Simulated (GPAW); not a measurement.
Input of a GPAW 26.7.0 run:

Contents of run.py:

```python
import numpy as np
from ase.dft.bandgap import bandgap
from ase.io import read, write
from ase.units import GPa
from gpaw import GPAW, PW
from gpaw.spinorbit import soc_eigenstates

atoms = read('Zr.cif')

calc = GPAW(mode=PW(600),
            xc='MGGA_X_TPSS+MGGA_C_TPSS',
            kpts={'size': (10, 10, 10), 'gamma': True},
            occupations={'name': 'fermi-dirac', 'width': 0.05},
            nbands=14,
            convergence={'density': 1e-05, 'energy': 1e-05},
            eigensolver='davidson',
            maxiter=150,
            txt='gpaw.txt')
atoms.calc = calc
energy = atoms.get_potential_energy()
forces = atoms.get_forces()
stress = atoms.get_stress()
calc.write('gs.gpw')
write('result.traj', atoms)
print(f'Energy: {energy:.6f} eV')
print('Forces (eV/A):')
print(forces.round(4))
print('Stress (GPa):', (stress / GPa).round(3))
print('Fermi level:', round(calc.get_fermi_level(), 4), 'eV')
print(f'Gap: {bandgap(calc)[0]:.4f} eV, direct: {bandgap(calc, direct=True)[0]:.4f} eV')

path = atoms.cell.bandpath('GHNGPH,PN', npoints=80, eps=1e-4)
bs_calc = calc.fixed_density(kpts=path, symmetry='off', nbands=22,
                             convergence={'bands': 'CBM+6.0', 'eigenstates': 1e-6}, txt='bands.txt')
bs = bs_calc.band_structure()
bs.write('bs.json')
print(f'Gap on the path: {bandgap(bs_calc)[0]:.4f} eV')

soc = soc_eigenstates(bs_calc, theta=0, phi=0, ignore_xc_potential=True)
np.savetxt('soc_bands.dat', soc.eigenvalues(), fmt='%.4f')
mesh = soc_eigenstates('gs.gpw', theta=0, phi=0, ignore_xc_potential=True)
np.savetxt('soc_mesh.dat', mesh.eigenvalues(), fmt='%.4f')
print('Fermi level with spin-orbit coupling:', round(mesh.fermi_level, 4), 'eV')
```

File Zr.cif:

```cif
data_Zr
_cell_length_a 3.13501196
_cell_length_b 3.13501196
_cell_length_c 3.13501196
_cell_angle_alpha 109.47122063
_cell_angle_beta 109.47122063
_cell_angle_gamma 109.47122063
_space_group_name_H-M_alt 'P1'
_space_group_name_Hall 'P 1'
_space_group_IT_number 1
loop_
_space_group_symop_operation_xyz
'x,y,z'
loop_
_atom_site_label
_atom_site_type_symbol
_atom_site_symmetry_multiplicity
_atom_site_Wyckoff_symbol
_atom_site_fract_x
_atom_site_fract_y
_atom_site_fract_z
_atom_site_occupancy
Zr1 Zr 1 a 0.0000000000 0.0000000000 0.0000000000 1
```

Potentials or basis: GPAW PAW data sets (gpaw-data 1.2.1), pw.

Command:

```sh
$ OMP_NUM_THREADS=1 python run.py
```

Problem. Predict the band gap along the path.

Solution. None (metal or under the smearing width).

Problem. What does it give for the pressure?

Solution. -5.1 GPa.

Levels at the corners of the path, in eV from the Fermi level:
| point | band 9 | band 10 | band 11 | band 12 | band 13 | band 14 | band 15 | band 16 |
| --- | --- | --- | --- | --- | --- | --- | --- | --- |
| Γ | -5.36 | -5.36 | 1.08 | 1.08 | 1.08 | 1.08 | 1.16 | 1.16 |
| H | -2.51 | -2.51 | -2.51 | -2.51 | 5.51 | 5.51 | 5.51 | 5.51 |
| N | -2.76 | -2.76 | -0.66 | -0.66 | 1.42 | 1.42 | 3.53 | 3.53 |
| Γ | -5.36 | -5.36 | 1.08 | 1.08 | 1.08 | 1.08 | 1.16 | 1.16 |
| P | -0.67 | -0.67 | -0.53 | -0.53 | -0.53 | -0.53 | 4.32 | 4.32 |
| H | -2.51 | -2.51 | -2.51 | -2.51 | 5.51 | 5.51 | 5.51 | 5.51 |
| P | -0.67 | -0.67 | -0.53 | -0.53 | -0.53 | -0.53 | 4.32 | 4.32 |
| N | -2.76 | -2.76 | -0.66 | -0.66 | 1.42 | 1.42 | 3.53 | 3.53 |

Caveat: spin-orbit coupling was added after a scalar SCF, so levels and gaps hold it while energy, forces, pressure and moments don't; this program's spin-orbit splittings come out too wide for heavy elements; the PAW data sets were made with another functional, which shifts forces and pressure a little.

The TPSS band structure behind this took 1.8 min on one thread of Arm Neoverse V1. The host was shared with other jobs.
